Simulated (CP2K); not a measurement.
# EuS: equation of state with LDA

The system is EuS.

```xyz
2
Lattice="4.2122 0.0000 0.0000 2.1061 3.6479 0.0000 2.1061 1.2160 3.4393" Properties=species:S:1:pos:R:3 pbc="T T T"
Eu    0.0000    0.0000    0.0000
S     4.2122    2.4319    1.7196
```

```yaml
Program: CP2K 2026.2
Task: equation of state
Functional: LDA
Potentials_or_basis: GTH_POTENTIALS Eu GTH-PADE-q17, S GTH-PADE-q6; DZVP-MOLOPT-SR-GTH, DZVP-MOLOPT-PBE-GTH basis
Density_cutoff: 6123 eV
k_mesh: 8 × 8 × 8
Occupations: fermi-dirac, width 0.0259 eV
Spin: collinear spin, ferromagnetic start
Starting_moments: "[7.0, 0.0] μB"
SCF_solver: diagonalisation with k points
Quickstep_method: GPW
EPS_DEFAULT: 1.0E-9
EPS_SCF: 1.0E-6
MAX_SCF: 150
SCF_GUESS: ATOMIC
k_points_reduced_by_the_point_group: yes
Mesh_centred_on_Gamma: yes
CHOLESKY: OFF
EPS_EIGVAL: 1.0E-7
MIXING_METHOD: PULAY_MIXING
MIXING_ALPHA: 0.4
NBUFFER: 6
NGRIDS: 5
Basis_sets: Eu DZVP-MOLOPT-SR-GTH-q17, S DZVP-MOLOPT-PBE-GTH-q6
Potentials: Eu GTH-PADE-q17 of GTH_POTENTIALS, S GTH-PADE-q6 of GTH_POTENTIALS
MULTIPLICITY_of_the_start: 8
ADDED_MOS: "[15, 22]"
REL_CUTOFF_Ry: 60 Ry
MIXING_BETA_1/bohr: 1.5 1/bohr
CUTOFF_of_the_grids: 450 Ry
```

| Quantity | Value |
| --- | --- |
| Equilibrium volume | 24.43 Å³/atom (rough: see the caveat) |
| Bulk modulus | 60 GPa (rough) |

Energy against volume, from the lowest point:
```
volume (Å³/atom)  energy (meV/atom)
          24.838               0.00
          25.367               5.09
          25.895              13.63
          26.424              25.31
          26.952              39.84
          27.481              56.86
          28.009              76.11
```

All runs of the series together: 20 min on 4 threads of Intel(R) Xeon(R) 6975P-C (Granite Rapids), with other jobs on the host.

Caveat: the minimum lies near or beyond the end of the volumes run; the basis of atomic orbitals isn't converged, which shifts pressures, moduli and gaps; without U or exact exchange the f levels are misplaced, which can close gaps and shift moments and volumes. The state reached can hang on the start; a lower one may exist.
